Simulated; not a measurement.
The system is CaF2.

```
Ca F
1.0
     3.74957    0.00000    0.00000
     0.00000    3.74957    0.00000
     0.00000    0.00000    3.02289
Ca F
1 2
Direct
  0.00000 0.00000 0.50000
  0.50000 0.00000 0.00000
  0.00000 0.50000 0.00000
```

The cell comes from a database or a generator and needn't be the stable form of this composition.

Program: an electronic-structure code. Alike in all runs: task band structure; potentials or basis built-in PAW; no spin polarisation; cell as given; smearing fermi-dirac 0.05 eV.

Order these runs on this cell by their band gap on the k mesh, lowest first.
A. level r2SCAN; k mesh 7 × 7 × 9; cutoff (eV) 500; points for each segment of the path 14
B. level LDA; k mesh 7 × 7 × 9; cutoff (eV) 420; points for each segment of the path 14
C. level PBE0; k mesh 4 × 4 × 6; cutoff (eV) 420; points for each segment of the path 4

B (4.96 eV), A (5.87 eV), C (8.26 eV).

Caveats: the k mesh misses the band edges, so the gap on the mesh is wider than the one along the path (some runs).

A k mesh can miss the band edges, odd and even meshes differently.

Runs at the PBE level aren't shown here.

Wall times with 3 atoms in the input: LDA band structure, 5.8 s on one thread of Intel Xeon at 2.3 GHz; r2SCAN band structure, 8.3 s on one thread of Intel Xeon at 2.3 GHz; PBE0 band structure, 2.1 min on 2 threads of Intel Xeon at 2.7 GHz. Each time covers all that its run computed. The hosts were shared, and the program was a development build.
